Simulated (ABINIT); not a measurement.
# ZrS2 (P-3m1) in ABINIT: further runs, part 2 of 2

ABINIT 10.8.3 (patched build). The steps go on from the part before.

**4. Band structure, r2SCAN**

run.abi

```
ndtset 2

pp_dirpath "./"
pseudos "Zr_ONCV_PBE-1.2.upf, S_ONCV_PBE-1.2.upf"

acell 3*1.0
rprim
     6.9757020403     0.0000000000     0.0000000000
    -3.4878510202     6.0411351761     0.0000000000
     0.0000000000     0.0000000000    11.4159810467
ntypat 2
znucl 40 16
natom 3
typat 1 2 2
xred
     0.0000000000     0.0000000000     0.0000000000
     0.3333333333     0.6666666667     0.2379099700
     0.6666666667     0.3333333333     0.7620900300

ecut 36.0

ixc -497498
usekden 1

occopt 3
tsmear 0.05 eV

nstep 100

iomode 3
prtwf 0
prteig 0
prtebands 0
prtden1 1
prtkden1 1

kptopt1 1
ngkpt1 6 6 4
nshiftk1 1
shiftk1 0.0 0.0 0.0
nband1 16
tolvrs1 1.0e-9

iscf2 -2
getden2 1
getkden2 1
nband2 22
nbdbuf2 4
tolwfr2 1.0e-11
kptopt2 -7
ndivsm2 8
prteig2 1
kptbounds2
     0.0000000000     0.0000000000     0.0000000000
     0.5000000000     0.0000000000     0.0000000000
     0.3333333333     0.3333333333     0.0000000000
     0.0000000000     0.0000000000     0.0000000000
     0.0000000000     0.0000000000     0.5000000000
     0.5000000000     0.0000000000     0.5000000000
     0.3333333333     0.3333333333     0.5000000000
     0.0000000000     0.0000000000     0.5000000000
```

Potentials or basis: SG15 NC PBE v1.2.

The run is started by

```console
$ mpirun --bind-to none -np 4 abinit run.abi > log 2>&1
```

run.abo:

```text
.Version 10.8.3 of ABINIT
 DATASET    1 : space group P-3 m 1 (#164); Bravais hP (primitive hexag.)
================================================================================
 Values of the parameters that define the memory need for DATASET  1.
     intxc =       0    ionmov =       0      iscf =       7    lmnmax =       6
     lnmax =       6     mgfft =      64  mpssoang =       3    mqgrid =    3084
     natom =       3  nloc_mem =       1    nspden =       1   nspinor =       1
    nsppol =       1      nsym =      12    n1xccc =       0    ntypat =       2
    occopt =       3   xclevel =       2
       mpw =        4990          nfft =      102400          nkpt =          24
================================================================================
================================================================================

 DATASET    2 : space group P-3 m 1 (#164); Bravais hP (primitive hexag.)
================================================================================
 Values of the parameters that define the memory need for DATASET  2.
     intxc =       0    ionmov =       0      iscf =      -2    lmnmax =       6
     lnmax =       6     mgfft =      64  mpssoang =       3    mqgrid =    3084
     natom =       3  nloc_mem =       1    nspden =       1   nspinor =       1
    nsppol =       1      nsym =      12    n1xccc =       0    ntypat =       2
    occopt =       3   xclevel =       2
       mpw =        4994          nfft =      102400          nkpt =          91
================================================================================
================================================================================

--------------------------------------------------------------------------------
------------- Echo of variables that govern the present computation ------------
--------------------------------------------------------------------------------
 -outvars: echo values of preprocessed input variables --------
            acell      1.0000000000E+00  1.0000000000E+00  1.0000000000E+00 Bohr
              amu      9.12240000E+01  3.20660000E+01
             ecut      3.60000000E+01 Hartree
           getden1          0
           getden2          1
          getkden1          0
          getkden2          1
             iscf1          7
             iscf2         -2
                       outvar_i_n : Printing only first  50 k-points.
              ixc     -497498
           jdtset        1    2
                       outvar_i_n : Printing only first  50 k-points.
           kptopt1          1
           kptopt2         -7
         kptrlatt        6    0    0      0    6    0      0    0    4
          kptrlen1     4.18542122E+01
          kptrlen2     3.00000000E+01
            natom           3
            nband1         16
            nband2         22
           nbdbuf1          0
           nbdbuf2          4
           ndtset           2
           ndivsm1          0
           ndivsm2          8
            ngfft          40      40      64
             nkpt1         24
             nkpt2         91
            nstep         100
             nsym          12
           ntypat           2
           occopt           3
        prtebands           0
           prteig1          0
           prteig2          1
          prtkden           1
            prtwf           0
            rprim      6.9757020403E+00  0.0000000000E+00  0.0000000000E+00
                      -3.4878510202E+00  6.0411351761E+00  0.0000000000E+00
[... 966 lines left out ...]
   Integrated=    2.1456E+01
--------------------------------------------------------------------------------

--- !ResultsGS
iteration_state: {dtset: 2, }
comment   : Summary of ground state results
lattice_vectors:
- [  6.9757020,   0.0000000,   0.0000000, ]
- [ -3.4878510,   6.0411352,   0.0000000, ]
- [  0.0000000,   0.0000000,  11.4159810, ]
lattice_lengths: [   6.97570,    6.97570,   11.41598, ]
lattice_angles: [ 90.000,  90.000, 120.000, ] # degrees, (23, 13, 12)
lattice_volume:   4.8108267E+02
convergence: {deltae:  0.000E+00, res2:  0.000E+00, residm:  9.971E-12, diffor:  0.000E+00, }
etotal    :  -6.81061591E+01
entropy   :   0.00000000E+00
fermie    :   2.20650284E-01
cartesian_stress_tensor: null
pressure_GPa: null
xred      :
- [  0.0000E+00,   0.0000E+00,   0.0000E+00, Zr]
- [  3.3333E-01,   6.6667E-01,   2.3791E-01,  S]
- [  6.6667E-01,   3.3333E-01,   7.6209E-01,  S]
cartesian_forces: null
force_length_stats: {min: null, max: null, mean: null, }
...

 Integrated electronic density in atomic spheres:
 ------------------------------------------------
 Atom  Sphere_radius  Integrated_density
    1        2.00000          8.26196801
    2        2.00000          3.96420549
    3        2.00000          3.96420549
================================================================================

 ----iterations are completed or convergence reached----

 Mean square residual over all n,k,spin=   53.732E-13; max=  99.712E-13
 reduced coordinates (array xred) for    3 atoms
       0.000000000000      0.000000000000      0.000000000000
       0.333333333333      0.666666666667      0.237909970000
       0.666666666667      0.333333333333      0.762090030000

 cartesian coordinates (angstrom) at end:
    1      0.00000000000000     0.00000000000000     0.00000000000000
    2     -0.00000000001764     2.13122070733856     1.43723244924514
    3      1.84569127362720     1.06561035366928     4.60384455667074
 length scales=  1.000000000000  1.000000000000  1.000000000000 bohr
              =  0.529177210544  0.529177210544  0.529177210544 angstroms
 Eigenvalues (hartree) for nkpt=  91  k points:
 kpt#   1, nband= 22, wtk=  1.00000, kpt=  0.0000  0.0000  0.0000 (reduced coord)
  -1.67988   -0.83761   -0.83209   -0.83209   -0.29009   -0.23701    0.03765    0.08983
   0.08983    0.19153    0.19153    0.19389    0.26728    0.26728    0.29992    0.39429
   0.39429    0.43089    0.43497    0.57431    0.57431    0.65538
 kpt#   2, nband= 22, wtk=  1.00000, kpt=  0.0333  0.0000  0.0000 (reduced coord)
  -1.67987   -0.83759   -0.83219   -0.83211   -0.28965   -0.23713    0.03822    0.08935
   0.09010    0.18852    0.19026    0.19421    0.26800    0.26881    0.30027    0.39201
   0.39404    0.43283    0.43901    0.57346    0.57600    0.65419
 kpt#   3, nband= 22, wtk=  1.00000, kpt=  0.0667  0.0000  0.0000 (reduced coord)
  -1.67985   -0.83752   -0.83250   -0.83217   -0.28837   -0.23747    0.03993    0.08800
   0.09087    0.18028    0.18679    0.19499    0.26946    0.27301    0.30142    0.38720
   0.39339    0.43848    0.44908    0.57119    0.58096    0.64973
 kpt#   4, nband= 22, wtk=  1.00000, kpt=  0.1000  0.0000  0.0000 (reduced coord)
  -1.67982   -0.83741   -0.83300   -0.83228   -0.28628   -0.23803    0.04272    0.08608
   0.09210    0.16850    0.18190    0.19569    0.27049    0.27904    0.30351    0.38261
   0.39260    0.44723    0.46247    0.56824    0.58897    0.64047
 kpt#   5, nband= 22, wtk=  1.00000, kpt=  0.1333  0.0000  0.0000 (reduced coord)
[... 333 lines left out ...]
   0.09298    0.15090    0.16696    0.17769    0.27208    0.27567    0.31899    0.38631
   0.40008    0.47324    0.50688    0.55557    0.57171    0.59853
 kpt#  89, nband= 22, wtk=  1.00000, kpt=  0.0392  0.0392  0.5000 (reduced coord)
  -1.67985   -0.83753   -0.83251   -0.83218   -0.28144   -0.24771    0.07375    0.08470
   0.09189    0.14412    0.17737    0.18310    0.26905    0.27153    0.31530    0.39461
   0.40277    0.46133    0.50127    0.55376    0.57619    0.58818
 kpt#  90, nband= 22, wtk=  1.00000, kpt=  0.0196  0.0196  0.5000 (reduced coord)
  -1.67987   -0.83760   -0.83219   -0.83211   -0.28274   -0.24757    0.07240    0.08911
   0.09115    0.13875    0.18502    0.18666    0.26703    0.26785    0.31295    0.40181
   0.40438    0.45248    0.49783    0.55154    0.57940    0.58236
 kpt#  91, nband= 22, wtk=  1.00000, kpt=  0.0000  0.0000  0.5000 (reduced coord)
  -1.67988   -0.83762   -0.83209   -0.83209   -0.28318   -0.24752    0.07194    0.09089
   0.09089    0.13662    0.18790    0.18790    0.26632    0.26632    0.31215    0.40490
   0.40490    0.44894    0.49668    0.55050    0.58058    0.58058

== END DATASET(S) ==============================================================
================================================================================

 -outvars: echo values of variables after computation  --------
            acell      1.0000000000E+00  1.0000000000E+00  1.0000000000E+00 Bohr
           etotal1    -6.8106159075E+01
            fcart1    -0.0000000000E+00 -0.0000000000E+00 -0.0000000000E+00
                      -1.5440138972E-28 -2.6743105175E-28 -4.3951584189E-04
                       1.5440138972E-28  2.6743105175E-28  4.3951584189E-04
            rprim      6.9757020403E+00  0.0000000000E+00  0.0000000000E+00
                      -3.4878510202E+00  6.0411351761E+00  0.0000000000E+00
                       0.0000000000E+00  0.0000000000E+00  1.1415981047E+01
           strten1    -2.1971795199E-08 -2.1971778342E-08 -2.6535232638E-07
                       0.0000000000E+00  0.0000000000E+00  1.3709594697E-14
           xangst      0.0000000000E+00  0.0000000000E+00  0.0000000000E+00
                      -1.7639701785E-11  2.1312207073E+00  1.4372324492E+00
                       1.8456912736E+00  1.0656103537E+00  4.6038445567E+00
             xred      0.0000000000E+00  0.0000000000E+00  0.0000000000E+00
                       3.3333333333E-01  6.6666666667E-01  2.3790997000E-01
                       6.6666666667E-01  3.3333333333E-01  7.6209003000E-01
 Calculation completed.
```

What came out:

| Quantity | Value |
| --- | --- |
| Free energy | -1853.2630 eV |
| Pressure | 0.0 GPa |
| Largest force | 0.023 eV/Å |
| Band gap on the k mesh | 1.41 eV, indirect (least direct gap 2.00 eV) |
| Band gap along the path | 1.37 eV, indirect (least direct gap 2.00 eV) |
| Valence electrons inside the program's atomic spheres | Zr 8.26; S 3.96 |

Forces on the atoms (eV/Å):
```
Zr   0.000  0.000  0.000
S    0.000  0.000 -0.023
S    0.000  0.000  0.023
```

Levels at the corners of the path, in eV from the valence-band top:
```csv
point,band 9,band 10,band 11,band 12,band 13,band 14,band 15,band 16
Γ,-2.88,-0.12,-0.12,-0.05,1.95,1.95,2.83,5.40
M,-2.55,-2.38,-1.71,-1.24,1.53,3.66,3.93,6.09
K,-3.35,-2.02,-2.02,-1.48,2.58,3.58,3.58,5.40
Γ,-2.88,-0.12,-0.12,-0.05,1.95,1.95,2.83,5.40
A,-2.85,-1.61,-0.21,-0.21,1.92,1.92,3.17,5.69
L,-2.66,-2.25,-1.04,-0.83,1.37,3.65,3.93,5.70
H,-3.13,-1.92,-1.80,-1.80,2.69,3.34,3.34,5.90
A,-2.85,-1.61,-0.21,-0.21,1.92,1.92,3.17,5.69
```

Caveat: the potentials were made for another functional, which shifts forces and pressure.

**5. Band structure, r2SCAN**

run.abi: that of step 4 with these lines changed.

```diff
@@ -3,3 +3,3 @@
 pp_dirpath "./"
-pseudos "Zr_ONCV_PBE-1.2.upf, S_ONCV_PBE-1.2.upf"
+pseudos "Zr.upf, S.upf"
 
@@ -19,3 +19,3 @@
 
-ecut 36.0
+ecut 40.0
 
@@ -23,2 +23,4 @@
 usekden 1
+nc_xccc_gspace 1
+boxcutmin 3.0
```

Potentials or basis: PseudoDojo NC SR PBE v0.4.1 standard.

The run is started by

```console
$ mpirun --bind-to none -np 4 abinit run.abi > log 2>&1
```

Results (log left out):

| Quantity | Value |
| --- | --- |
| Free energy | -2004.6326 eV |
| Pressure | -0.5 GPa |
| Largest force | 0.084 eV/Å |
| Band gap on the k mesh | 1.37 eV, indirect (least direct gap 1.93 eV) |
| Band gap along the path | 1.33 eV, indirect (least direct gap 1.93 eV) |
| Valence electrons inside the program's atomic spheres | Zr 8.28; S 3.96 |

Forces in eV/Å, atoms in the order of the input:
```
Zr   0.000  0.000  0.000
S    0.000  0.000 -0.084
S    0.000  0.000  0.084
```

Stress tensor (GPa, compression positive):
```
-0.49  0.00  0.00
 0.00 -0.49  0.00
 0.00  0.00 -0.39
```

Levels at the corners of the path, in eV from the valence-band top:
| point | band 10 | band 11 | band 12 | band 13 | band 14 | band 15 |
| --- | --- | --- | --- | --- | --- | --- |
| Γ | -0.11 | -0.11 | -0.05 | 1.88 | 1.88 | 2.77 |
| M | -2.38 | -1.70 | -1.23 | 1.48 | 3.57 | 3.85 |
| K | -2.02 | -2.02 | -1.48 | 2.52 | 3.50 | 3.50 |
| Γ | -0.11 | -0.11 | -0.05 | 1.88 | 1.88 | 2.77 |
| A | -1.61 | -0.21 | -0.21 | 1.86 | 1.86 | 3.11 |
| L | -2.25 | -1.04 | -0.82 | 1.33 | 3.56 | 3.85 |
| H | -1.91 | -1.80 | -1.80 | 2.62 | 3.27 | 3.27 |
| A | -1.61 | -0.21 | -0.21 | 1.86 | 1.86 | 3.11 |

Caveat: a meta-GGA on potentials with a model core is unreliable; the potentials were made for another functional, which shifts forces and pressure.

**6. Overview**

```tsv
potentials or basis	cutoff (eV)	fine-grid cutoff	gap on the mesh (eV)	pressure (GPa)	largest force (eV/Å)
Unnamed-code PAW PBE default generated set, frozen core	490	979.61 eV	1.38	-0.1	0.03
JTH PAW PBE v2.0	653	1251.72 eV	1.38	0.0	0.05
SG15 NC PBE v1.2	980	-	1.41	0.0	0.02
PseudoDojo NC SR PBE v0.4.1 standard	1088	-	1.37	-0.5	0.08
```

Alike in all rows: task band structure; level r2SCAN; no spin polarisation; cell as given; k mesh 6 × 6 × 4; smearing fermi-dirac 0.05 eV.

Caveats: totals of a meta-GGA on PAW files have another zero than those of a GGA (some runs); the PAW data sets were made with another functional, which shifts forces and pressure a little (some runs); the potentials were made for another functional, which shifts forces and pressure (some runs); the atomic spheres overlap (some runs); a meta-GGA on potentials with a model core is unreliable (some runs).

Total energies depend on the potentials used, so only differences within one code and one set of settings carry meaning.

**7. Against experiment**

Step 2. A measured gap of ZrS2 is 1.68 eV (indirect; quoted in “Stress-Tuned Optical Transitions in Layered 1T-MX2 (M= Hf, Zr, Sn; X= S, Se) Crystals”, 2022, arxiv:2210.12074); the calculated 1.34 eV misses it by -0.34 eV. Spin-orbit coupling on Zr is left out. The value is that of r2SCAN, without temperature or zero-point motion. The cell is a database's relaxed one, not the measured one, which moves gaps too.

Step 3. Against the measured gap of ZrS2, 1.68 eV (indirect; quoted in “Stress-Tuned Optical Transitions in Layered 1T-MX2 (M= Hf, Zr, Sn; X= S, Se) Crystals”, 2022, arxiv:2210.12074), the calculated 1.33 eV is off by -0.35 eV. Spin-orbit coupling on Zr is left out. The value is that of r2SCAN, without temperature or zero-point motion. The cell is a database's relaxed one, not the measured one, which moves gaps too.
